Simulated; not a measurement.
ScAl3C3, one structure, two calculations

Cell: a Materials Project structure (computed, not necessarily an observed phase), taken as it stands.

```cif
data_ScAl3C3
_symmetry_space_group_name_H-M 'P6_3/mmc'
_symmetry_Int_Tables_number 194
_cell_length_a 3.3452
_cell_length_b 3.3452
_cell_length_c 16.7226
_cell_angle_alpha 90.000
_cell_angle_beta 90.000
_cell_angle_gamma 120.000
loop_
_atom_site_label
_atom_site_type_symbol
_atom_site_symmetry_multiplicity
_atom_site_Wyckoff_symbol
_atom_site_fract_x
_atom_site_fract_y
_atom_site_fract_z
Sc Sc 2 a 0.0000 0.0000 0.0000
Al3 Al 4 f 0.3333 0.6667 0.3702
Al6 Al 2 d 0.3333 0.6667 0.7500
C9 C 2 c 0.3333 0.6667 0.2500
C11 C 4 f 0.6667 0.3333 0.4127
```

One atom of each set is listed.

First run. Computed with an electronic-structure code: DFT, PBE, plane waves and PAW, scalar-relativistic, 420 eV cutoff, Γ-centred 10×10×2 k-points, Fermi–Dirac smearing 0.02 eV.

```
site  V_zz (10²¹ V/m²)     η
  Sc            -0.036  0.00
 Al3             -0.32  0.00
 Al6              7.39  0.00
  C9              1.04  0.00
 C11              0.15  0.00
```

Second run. The same atoms and settings, except that the Fermi–Dirac smearing is 0.05 eV.

Task: Given the first result, estimate the second.

Result: 

```json
{"site": "Sc", "V_zz": "-0.032", "η": "0.00", "change of V_zz": "0.00"}
{"site": "Al3", "V_zz": "-0.32", "η": "0.00", "change of V_zz": "0.00"}
{"site": "Al6", "V_zz": "7.39", "η": "0.00", "change of V_zz": "0.00"}
{"site": "C9", "V_zz": "1.05", "η": "0.00", "change of V_zz": "+0.01"}
{"site": "C11", "V_zz": "0.16", "η": "0.00", "change of V_zz": "+0.01"}
```

No V_zz moves by more than 0.01.

With no gap above 0.1 eV, as in a metal, the gradients can converge slowly in k. Semilocal functionals make gaps too small and can close them, so the real compound need not be a metal.

Time and hardware: of two timed runs behind this (inputs of 14 atoms), the shorter needed 14 s of wall time and the longer 18 s, on one thread of Arm Neoverse V1 or Intel Xeon Platinum 8375C (Ice Lake). Launch command of the longer: `dft run input.yaml --threads 1 --pin off --max-ram 2560MiB --backend cpu --events-out ev --progress --plain --runs-dir out`. The hosts were shared, and the program was a development build.
